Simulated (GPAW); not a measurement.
Runs of GPAW 26.7.0 on GaP. The structure is cubic, space group F-43m (No. 216). The conventional cell has a = 5.451 Å, b = 5.451 Å, c = 5.451 Å, α = 90.00°, β = 90.00°, γ = 90.00°. Ga (site symmetry -43m) has 4 P at 2.36 Å as nearest neighbours. P (site symmetry -43m) has 4 Ga at 2.36 Å as nearest neighbours. 

| task | level | potentials or basis | spin | cell | k mesh | cutoff (eV) | maxiter | optimizer | fmax | max steps | convergence | mesh quality | gap on the mesh (eV) | pressure (GPa) | relaxed volume (Å³/atom) |
| --- | --- | --- | --- | --- | --- | --- | --- | --- | --- | --- | --- | --- | --- | --- | --- |
| relaxation of cell and atoms | RPBE+D3(BJ) | the program's PAW data sets (release 1.2.1) made for this functional, pw | off | relaxed | 8 × 8 × 8 | 600 | 150 | BFGS | 0.02 eV/Å | 40 | density=1e-05 forces=0.0001 | not flagged | 1.64 | 0.0 | 19.18 |
| single point | B3LYP | GPAW PAW data sets (gpaw-data 1.2.1), pw | off | as given | 4 × 4 × 4 | 450 | 60 | - | - | - | - | coarse | (b) | - | - |
| relaxation of cell and atoms | RPBE | the program's PAW data sets (release 1.2.1) made for this functional, pw | off | relaxed | 8 × 8 × 8 | 600 | 150 | FIRE | 0.02 eV/Å | 40 | density=1e-05 forces=0.0001 | not flagged | 1.40 | 0.1 | 21.81 |
| band structure | RPBE | the program's PAW data sets (release 1.2.1) made for this functional, pw | off | as given | 8 × 8 × 8 | 600 | 150 | - | - | - | - | not flagged | 1.76 | 6.7 | - |
| relaxation of cell and atoms | RPBE+D4 | the program's PAW data sets (release 1.2.1) made for this functional, pw | off | relaxed | 8 × 8 × 8 | 600 | 150 | FIRE | 0.05 eV/Å | 40 | density=1e-05 forces=0.0001 | not flagged | 1.76 | -0.3 | - |
| band structure | r2SCAN | GPAW PAW data sets (gpaw-data 1.2.1), pw | SOC, no magnetisation | as given | 6 × 6 × 6 | 600 | 150 | - | - | - | - | not flagged | 1.91 | 1.5 | - |
| relaxation of cell and atoms | BLYP+D3(BJ) | PAW data sets generated in the run's folder for this functional, pw | off | relaxed | 8 × 8 × 8 | 600 | 150 | BFGS | 0.01 eV/Å | 60 | density=1e-05 forces=0.0001 | not flagged | (a) | 0.0 | 20.64 |
| relaxation of cell and atoms | revPBE+D4 | the program's PAW data sets (release 1.2.1) made for this functional, pw | off | relaxed | 8 × 8 × 8 | 600 | 150 | BFGS | 0.02 eV/Å | 100 | density=1e-05 forces=0.0001 | not flagged | 1.73 | -0.1 | - |
| relaxation of cell and atoms | LDA | the program's PAW data sets (release 1.2.1) made for this functional, pw | off | relaxed | 8 × 8 × 8 | 600 | 150 | BFGS | 0.05 eV/Å | 40 | density=1e-05 forces=0.0001 | not flagged | 1.50 | 0.0 | 20.07 |
| relaxation of cell and atoms | revPBE+D3(BJ) | the program's PAW data sets (release 1.2.1) made for this functional, pw | off | relaxed to -2 GPa | 8 × 8 × 8 | 600 | 150 | LBFGS | 0.05 eV/Å | 100 | density=1e-05 forces=0.0001 | not flagged | 1.70 | -1.9 | - |
| relaxation of cell and atoms | revPBE | the program's PAW data sets (release 1.2.1) made for this functional, pw | off | relaxed | 8 × 8 × 8 | 600 | 150 | BFGS | 0.01 eV/Å | 40 | density=1e-05 forces=0.0001 | not flagged | 1.41 | 0.0 | 21.69 |

Alike in all rows: smearing fermi-dirac 0.05 eV.

**Question.** Fill in the values left out.

**Answer.** (a) 1.62; (b) 2.92.

Caveats: some runs use coarse meshes; the data sets keep Ga 3d, Li 1s and Be 1s frozen, and some such compounds lay over 1.5 % in volume off other programs (some runs); the real-space grid changes only in steps as the cell moves (some runs); the PAW data sets were made with another functional, which shifts forces and pressure a little (some runs); the relaxation stopped at its first step, so nothing moved (some runs); exact exchange converges slowly with the k mesh, and this mesh is small (some runs); spin-orbit coupling was added after a scalar SCF, so levels and gaps hold it while energy, forces, pressure and moments don't (some runs); this program's spin-orbit splittings come out too wide for heavy elements (some runs).

A k mesh can miss the band edges, and rows without SOC leave out spin-orbit coupling on Ga.

Runs at the PBE level aren't shown here.

Cost: 11 timed runs behind this (inputs of 2 atoms) took 11 s to 1.9 min of wall time each (median 30 s), on 1 to 4 threads or MPI ranks of Arm Neoverse V1. Of these: revPBE+D4 cell relaxation, 11 s on one thread; LDA cell relaxation, 26 s on one thread; BLYP+D3(BJ) cell relaxation, 28 s on one thread; revPBE cell relaxation, 38 s on one thread; r2SCAN band structure, 78 s on one thread; RPBE cell relaxation, 1.9 min on one thread. This isn't a like-for-like benchmark. The hosts were shared with other jobs, which can slow a run.
